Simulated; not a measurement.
KCoF3:

```
Co K F
1.0
     4.07100    0.00000    0.00000
     0.00000    4.07100    0.00000
     0.00000    0.00000    4.07100
Co K F
1 1 3
Direct
  0.50000 0.50000 0.50000
  0.00000 0.00000 0.00000
  0.50000 0.50000 0.00000
  0.50000 0.00000 0.50000
  0.00000 0.50000 0.50000
```

Base run:

| Quantity | Value |
| --- | --- |
| Program | unnamed code |
| Functional | PBE |
| Potentials or basis | built-in PAW |
| Cutoff | 420 eV (not typed: the program's choice for these potentials) |
| k mesh | 7 × 7 × 7 |
| Occupations | fermi-dirac, width 0.05 eV |
| Spin | no spin polarisation |

Its results: band gap on the k mesh none (metal or under the smearing width); pressure -3.4 GPa.

The run is repeated on the same cell with these changes: spin from no spin polarisation to collinear spin, random start. What comes out?

Band gap on the k mesh none (metal or under the smearing width); pressure 3.2 GPa; net moment -3.00 μB per cell; site moments Co -2.57; K +0.00; F -0.08 μB.

Caveats: semilocal functionals often make such compounds metallic where correlation or magnetic order opens a gap, which also shifts bond lengths; an odd number of electrons without spin polarisation forces a metal (some runs); a magnetic or distorted state may lie lower (some runs); a cell with one magnetic atom can't hold antiferromagnetic order, which such compounds often take (some runs).

Time and hardware: of two timed runs behind this (PBE single point; inputs of 5 atoms), the shorter needed 2.4 s of wall time and the longer 53 s, on 2 threads of Arm Neoverse N1. Launch command: `dft run input.yaml --threads 2 --pin off --max-ram 5632MiB --backend cpu --events-out ev --progress --plain --runs-dir out`. The hosts were shared, so the times are rough. The program was a development build.
